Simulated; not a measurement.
Rb3Sb: a run of the program with trial settings.

```yaml
crystal:
  lattice:
    - [0.0, 4.4315862901, 4.4315862901]
    - [4.4315862901, 0.0, 4.4315862901]
    - [4.4315862901, 4.4315862901, 0.0]
  atoms:
    - { symbol: Rb, position: [0.0, 0.0, 0.0] }
    - { symbol: Rb, position: [0.75, 0.75, 0.75] }
    - { symbol: Rb, position: [0.25, 0.25, 0.25] }
    - { symbol: Sb, position: [0.5, 0.5, 0.5] }
basis:
  ecutwfc: 420
kpoints:
  mp_grid: { grid: [4, 4, 4] }
hamiltonian:
  xc: pbe
  dispersion: none
scf:
  occupations: { method: gaussian, width: 0.1 }
  algorithm: direct_min
  max_iter: 79
output:
  forces: true
  stress: true
  eigenvalues: true
```

Command:

```bash
dft run input.yaml --threads 1 --pin off --max-ram 1331MiB --backend cpu --events-out ev --progress --plain --runs-dir out
```

Output, shortened (HF is the Harris–Foulkes energy, dr2 the density residual in eV):

```text
Pseudopotential: Rb, paw, valence charge 9, recommended cutoff 420 eV (normal)
Pseudopotential: Sb, paw, valence charge 15, recommended cutoff 420 eV (normal)
Crystal: 4 atoms, lattice volume = 174.063 Å³
Basis set: ecut = 420 eV, 3479 PW (Γ), exchange–correlation on 90×90×90 points (8 copies of the dense FFT grid, shifted against one another)
Bands: 26, of which v1, the nominal top of the filled ones, is band 21 counted from 1 (20 counted from 0)
Symmetry: 48 space group operations
Space group: Fm-3m (ITA 225), of the structure as read, at distance tolerance 5.6e-5 Å
k-points: 8 of 64
Initial density: superposition of atomic densities, corrected by the library's trained network
SCF iter   1: HF=-16287.853866 eV  Δρ=6.82e-4  dr2=1.10e-3
SCF iter   2: HF=-16287.856181 eV  Δρ=4.36e-4  dr2=4.49e-4
SCF iter   3: HF=-16287.856023 eV  Δρ=1.36e-4  dr2=4.20e-5
SCF iter   4: HF=-16287.856004 eV  Δρ=2.12e-5  dr2=1.28e-6
SCF iter   5: F=-16287.856003 eV  HF=-16287.856003 eV  Δρ=1.48e-6  dr2=6.75e-9
SCF 1 converged in 5 iterations: F = -16287.856003 eV  dr2 = 6.75e-9
  Residual-converged pass: ⟨swp⟩=4.4  max |occ|·‖R‖ = 6.2e-6 eV (tolerance 6.7e-6 eV) dr2=5.91e-9  dr2_onsite=6.62e-10  max |Δocc| = 4.9e-12
SCF converged after 5 iterations
Stability not checked: this state was not tested for a lower state beside it, because a direct minimisation reached the state, and no test of it is asked (direct_minimisation; see scf.lower_state_search)
Free energy (F): -16287.856003 eV
E sigma→0 (E₀):  -16287.856000 eV
Entropy (-TS):   -0.000007 eV (-0.002 meV/atom)
Fermi energy:    5.342754 eV
--- Forces (eV/Å), atoms counted from 1 ---
  atom   1  Rb     0.00000000     0.00000000     0.00000000
  atom   2  Rb     0.00000000     0.00000000     0.00000000
  atom   3  Rb    -0.00000000     0.00000000    -0.00000000
  atom   4  Sb     0.00000000    -0.00000000     0.00000000
--- Stress (GPa, compression-positive) ---
        0.400512      -0.000000      -0.000000
       -0.000000       0.400512       0.000000
        0.000000      -0.000000       0.400512
  P = ⅓ Tr σ = 0.4005 GPa (4.005 kbar)
```

These settings were drawn at random to show what each does; none of the numbers is a converged property of the crystal.

Of two timed runs behind this (PBE single point; inputs of 4 atoms), the shorter needed 6.4 s of wall time and the longer 21 s, on one thread (processor not recorded). The program was a development build.
